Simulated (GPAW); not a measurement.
HgS:

```
Hg S
1.0
     0.00000    2.92585    2.92585
     2.92585    0.00000    2.92585
     2.92585    2.92585    0.00000
Hg S
1 1
Direct
  0.00000 0.00000 0.00000
  0.75000 0.75000 0.75000
```

Measurements of this composition are mostly on another form, of space group No. 152.

| Item | Value |
| --- | --- |
| Program | GPAW 26.7.0 |
| Task | relaxation of cell and atoms |
| Functional | revPBE |
| Dispersion | D3(BJ) |
| Potentials or basis | the program's PAW data sets (release 1.2.1) made for this functional |
| Cutoff | 600 eV |
| Basis | pw |
| k mesh | 8 × 8 × 8 |
| Occupations | fermi-dirac, width 0.05 eV |
| Spin | no spin polarisation |

At the start: pressure 2.0 GPa; volume 25.05 Å³/atom.

Task: How do energy, volume and symmetry change on relaxing?

Result: Over 3 steps the energy falls by 5.1 meV/atom and the volume is 25.84 Å³/atom (+3.2 %); space group F-43m (No. 216, to 0.05 Å).

Step by step:
| step | energy change (eV) | largest force (eV/Å) | pressure (GPa) | volume (Å³) |
| --- | --- | --- | --- | --- |
| 1 | 0.0000 | 0.0000 | 1.97 | 50.09 |
| 2 | -0.0037 | 0.0000 | 1.54 | 50.43 |
| 3 | -0.0102 | 0.0000 | 0.07 | 51.67 |

Final structure:
```
Hg S
1.0
     0.00000    2.95630    2.95630
     2.95630    0.00000    2.95630
     2.95630    2.95630    0.00000
Hg S
1 1
Direct
  0.00000 0.00000 0.00000
  0.75000 0.75000 0.75000
```

Caveat: the real-space grid changes only in steps as the cell moves; pairwise dispersion overbinds metals, which lowers pressure and volume.

The revPBE+D3(BJ) cell relaxation behind this (2 atoms in its input) took 40 s of wall time on one thread of Arm Neoverse V2. The host was shared with other jobs, which can slow a run.
